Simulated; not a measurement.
## K: equation of state with PBEsol

Crystal: K.

```
K
1.0
    -2.69756    2.69756    2.69756
     2.69756   -2.69756    2.69756
     2.69756    2.69756   -2.69756
K
1
Direct
  0.00000 0.00000 0.00000
```

```json
{
 "Program": "unnamed code",
 "Task": "equation of state",
 "Functional": "PBEsol",
 "Potentials or basis": "JTH PAW",
 "Cutoff": "690 eV",
 "Density cutoff": "2760 eV",
 "k mesh": "7 × 7 × 7",
 "Occupations": "fermi-dirac, width 0.05 eV",
 "Spin": "no spin polarisation"
}
```

The equilibrium volume is 70.84 Å³/atom (rough: see the caveat). The bulk modulus is 3.7 GPa (rough).

Energy against volume, from the lowest point:
```tsv
volume (Å³/atom)	energy (meV/atom)
73.807	0.00
75.378	1.71
76.948	4.01
78.519	6.85
80.089	10.18
81.659	13.94
83.230	18.10
```

All runs of the series together: 7.9 s on 2 threads of Arm Neoverse V1, on a shared host.

Caveat: the minimum lies near or beyond the end of the volumes run.
